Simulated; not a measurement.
The calculation used DFT PBE, scalar-relativistic, plane waves, PAW. Settings: cutoff 420 eV, Γ-centred meshes spaced at most about 0.3 Å⁻¹, and about 0.25 Å⁻¹ or finer for metals (2π included), Gaussian smearing. No spin polarisation.

Temperature and zero-point effects are left out.

Two forms of YB4 were relaxed alike.

1.

```
Y B
1.0
     3.72451    0.00000    0.00000
     0.00000    3.72451    0.00000
     0.00000    0.00000    3.72451
Y B
1 4
Direct
  0.00000 0.00000 0.00000
  0.50000 0.50000 0.50000
  0.00000 0.50000 0.50000
  0.50000 0.00000 0.50000
  0.50000 0.50000 0.00000
```

2.

```
Y B
1.0
     7.10313    0.00000    0.00000
     0.00000    7.10313    0.00000
     0.00000    0.00000    4.02142
Y B
4 16
Direct
  0.68220 0.18220 0.00000
  0.81780 0.68220 0.00000
  0.18220 0.31780 0.00000
  0.31780 0.81780 0.00000
  0.46152 0.32385 0.50000
  0.53848 0.67615 0.50000
  0.32385 0.53848 0.50000
  0.67615 0.46152 0.50000
  0.00000 0.00000 0.20302
  0.50000 0.50000 0.79698
  0.00000 0.00000 0.79698
  0.50000 0.50000 0.20302
  0.08692 0.58692 0.50000
  0.41308 0.08692 0.50000
  0.58692 0.91308 0.50000
  0.91308 0.41308 0.50000
  0.17615 0.03848 0.50000
  0.96152 0.17615 0.50000
  0.03848 0.82385 0.50000
  0.82385 0.96152 0.50000
```

**Question.** Which form is favoured at zero pressure, and by what margin per atom?

**Answer.** Cell 2 is lower, by 1.40 eV/atom. Cell 1 has space group Pm-3m (No. 221), 10.3 Å³/atom and no gap on its mesh; cell 2 has space group P4/mbm (No. 127), 10.1 Å³/atom and no gap. Counting B atoms around Y (those within 1.25 times the shortest such distance or 1.15 times the sum of covalent radii, 1.27 where that leaves under three; a plus sign parts nearer from farther groups), cell 1 has Y 12+8 and cell 2 has Y 18. Cell 1 and cell 2 both hold B–B bonds in all directions. Origin: cell 1, invented; cell 2, reached from a Materials Project cell.

Cells relaxed within their symmetry can be saddle points.
